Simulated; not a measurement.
Input and command of a plane-wave DFT calculation:

```yaml
crystal:
  lattice:
    - [3.0950015819, 0.0, 0.0]
    - [-1.547500791, 2.6803499947, 0.0]
    - [0.0, 0.0, 40.5678607377]
  atoms:
    - { symbol: Si, position: [0.0, 0.0, 0.0123250275] }
    - { symbol: C, position: [0.6666666667, 0.3333333333, 0.0279692781] }
    - { symbol: Si, position: [0.6666666667, 0.3333333333, 0.0747584205] }
    - { symbol: C, position: [0.3333333333, 0.6666666667, 0.0902931717] }
    - { symbol: Si, position: [0.3333333333, 0.6666666667, 0.1370844672] }
    - { symbol: C, position: [0.0, 0.0, 0.1525745587] }
    - { symbol: Si, position: [0.0, 0.0, 0.1994999325] }
    - { symbol: C, position: [0.3333333333, 0.6666666667, 0.2151441831] }
    - { symbol: Si, position: [0.3333333333, 0.6666666667, 0.2619333255] }
    - { symbol: C, position: [0.6666666667, 0.3333333333, 0.2774680767] }
    - { symbol: Si, position: [0.6666666667, 0.3333333333, 0.3242593722] }
    - { symbol: C, position: [0.0, 0.0, 0.3397494637] }
    - { symbol: Si, position: [0.0, 0.0, 0.3866748375] }
    - { symbol: C, position: [0.6666666667, 0.3333333333, 0.4023190881] }
    - { symbol: Si, position: [0.6666666667, 0.3333333333, 0.4491082305] }
    - { symbol: C, position: [0.3333333333, 0.6666666667, 0.4646429817] }
    - { symbol: Si, position: [0.3333333333, 0.6666666667, 0.5114342772] }
    - { symbol: C, position: [0.0, 0.0, 0.5269243687] }
    - { symbol: Si, position: [0.0, 0.0, 0.5738497425] }
    - { symbol: C, position: [0.3333333333, 0.6666666667, 0.5894939931] }
    - { symbol: Si, position: [0.3333333333, 0.6666666667, 0.6362831355] }
    - { symbol: C, position: [0.6666666667, 0.3333333333, 0.6518178867] }
    - { symbol: Si, position: [0.6666666667, 0.3333333333, 0.6986091822] }
    - { symbol: C, position: [0.0, 0.0, 0.7140992737] }
    - { symbol: Mg, position: [0.5, 0.5, 0.7584693727] }
    - { symbol: Mg, position: [0.8333333333, 0.1666666667, 0.8231213797] }
    - { symbol: Mg, position: [0.5, 0.5, 0.8877733868] }
    - { symbol: Mg, position: [0.8333333333, 0.1666666667, 0.9524253938] }
basis:
  ecutwfc: 420
kpoints:
  mp_grid: { grid: [12, 12, 1] }
hamiltonian:
  xc: pbe
scf:
  occupations: { method: gaussian, width: 0.1 }
output:
  forces: true
  stress: true
  eigenvalues: true
  populations: true
  write_density: true
  write_potential: true
  elf: true
  volumetric_format: npy
relax:
  adjacent_minimum: "off"
  f_tol: 0.02
  max_steps: 70
  cell: { fix: [a, b, gamma, alpha, beta], stress_tol: 0.15 }
```

```bash
dft run input.yaml --threads 8 --pin off --max-ram 20480MiB --backend cpu --events-out ev --progress --plain --runs-dir out
```

Processor: Intel(R) Xeon(R) Processor @ 2.70GHz, 8 threads, on a host shared with other jobs.

Task: Estimate time, memory and problem size.

Result: About 6.4 min on 8 threads of Intel(R) Xeon(R) Processor @ 2.70GHz (shared host), peak memory 2.3 GiB. It solves 96 bands at 43 k points (the mesh reduced by the symmetry that the task leaves, which can be less than the crystal's) with about 6495 plane waves (on the last cell), in 184 SCF iterations over 10 ionic steps.
